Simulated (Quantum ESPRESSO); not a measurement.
KNbO3:

```
Nb K O
1.0
     3.99600    0.00000    0.00000
     0.00000    3.99600    0.00000
     0.00000    0.00000    4.06300
Nb K O
1 1 3
Cartesian
  1.9980 1.9980 2.0315
  0.0000 0.0000 0.0731
  0.0000 1.9980 2.1940
  1.9980 0.0000 2.1940
  1.9980 1.9980 0.1788
```

Measurements of this composition are mostly on another form, of space group No. 38.

* Program: Quantum ESPRESSO 7.5
* Task: Hubbard U by linear response
* Functional: PBE
* Potentials or basis: PseudoDojo 0.4.1 SR PBE standard
* Cutoff: 1143 eV
* Density cutoff: 4572 eV
* k mesh: 4 × 4 × 4
* Occupations: fermi-dirac, width 0.05 eV
* Spin: no spin polarisation
* Hubbard terms: Nb d U = 0.0001 eV
* Start of the occupations: default
* Hubbard projectors: ortho-atomic
* Mixing beta: 0.3
* Most SCF iterations: 120
* SCF threshold: 1e-09 Ry
* q mesh: 2 × 2 × 2

The first run showed a gap, so the response started from a second, tighter run with fixed occupations.

Q: What Hubbard parameters does linear response give?

A: U = 3.09 eV on Nb 4d. The values belong to these projectors, potentials and this ground state, and don't carry over to other codes.

Hubbard U from linear response:
| site | manifold | U (eV) |
| --- | --- | --- |
| 1 | Nb-4d | 3.09 |
On the first site the bare response is -0.477 and the screened one -0.193 eV⁻¹.

Eigenvalues of the final occupation matrices:
| site | spin | trace | eigenvalues |
| --- | --- | --- | --- |
| Nb 1 4d | each | 1.60 | 0.29 0.30 0.30 0.35 0.35 |

The Quantum ESPRESSO run behind this (5 atoms in its input) took 25 min of wall time on one thread of Arm Neoverse V1. The host was shared with other jobs.
